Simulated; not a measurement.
Space group R-3m:H (No. 166). a = 3.383 Å, b = 3.383 Å, c = 17.786 Å, α = 90.00°, β = 90.00°, γ = 120.00°
```tsv
atom	site	symmetry	x	y	z
Sr	3a	-3m	0.0000	0.0000	0.0000
Zr	3b	-3m	0.6667	0.3333	0.8333
N	6c	3m	0.0000	0.0000	0.7665
```

Equation of state of this SrZrN$_{2}$ structure (not necessarily the ground state), with shape and atoms relaxed at each volume where symmetry leaves them free. Theory: DFT PBE, scalar-relativistic, plane waves, PAW.

Cutoff 420 eV; k points 12×12×12 on the computed 4-atom cell (Γ-centred); Gaussian smearing, width 0.01 eV; no spin polarisation.

```tsv
V (Å³/atom)	E − E(largest V) (meV/atom)	P (GPa)	gap on mesh (eV)
12.930	66.89	25.42	0.09
13.371	8.18	17.47	0.16
13.812	-30.32	10.70	0.21
14.253	-51.60	4.93	0.26
14.694	-58.22	0.02	0.31
15.134	-52.35	-4.17	0.34
15.575	-35.85	-7.73	0.38
16.163	0.00	-11.67	0.41
```

Q: Fit a third-order Birch–Murnaghan equation to E(V).

A: V0 = 14.70 Å³/atom, B0 = 151 GPa, B0' = 4.3.

Cost: 8 runs of about 5 core-minutes in all, on Intel Xeon 6975P-C (Granite Rapids) (shared hosts).